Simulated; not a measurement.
## Property card for IrO$_{2}$

These are results of an electronic-structure code, DFT PBE, scalar-relativistic, plane waves, PAW, not measurements.

Settings: cutoff 420 eV, Γ-centred mesh 8×8×12 on the computed 6-atom cell, Gaussian smearing of 0.10 eV; no spin polarisation.

The structure is relaxed at this level of theory with its symmetry kept.

Symmetry: P4_2/mnm, No. 136, tetragonal system. The conventional cell has a = 4.529 Å, b = 4.529 Å, c = 3.180 Å, α = 90.00°, β = 90.00°, γ = 90.00°. Ir (site symmetry mmm) is surrounded by 6 O at 1.98 to 2.01 Å. O (site symmetry m2m) has 3 Ir at 1.98 to 2.01 Å as nearest neighbours.

```json
{"Volume per atom": "10.87 Å³", "Formation energy from the elements' standard states (uncorrected)": "-0.793 eV/atom", "Kohn–Sham band gap": "none (metal)", "Density of states at the Fermi level": "3.05 states/eV per cell", "Löwdin character within 0.5 eV of the Fermi level": "Ir 5d 55 %, O 2p 43 %", "Bulk modulus": "262 GPa", "Its pressure derivative": "4.7", "Bader charges (e)": "Ir (2 in the cell) 1.75, O (4 in the cell) -0.88"}
```

Spin-orbit coupling is left out, which matters for the bands of heavy elements.

A ferromagnetic start lost its moments in a first run, so spin was left out; other magnetic orders weren't tried.

Cost: 11 of the runs behind this took 8.1 to 71 s of wall time each (median 28 s), on 1 to 4 threads of Intel Xeon Platinum 8259CL (Skylake/Cascade Lake), where recorded. Of these: PBE fixed-volume relaxation (7 runs), 21 to 36 s each on 2 threads; PBE single point, 71 s on 2 threads. Each time covers all that its run computed. Some hosts were shared, and the program was a development build.
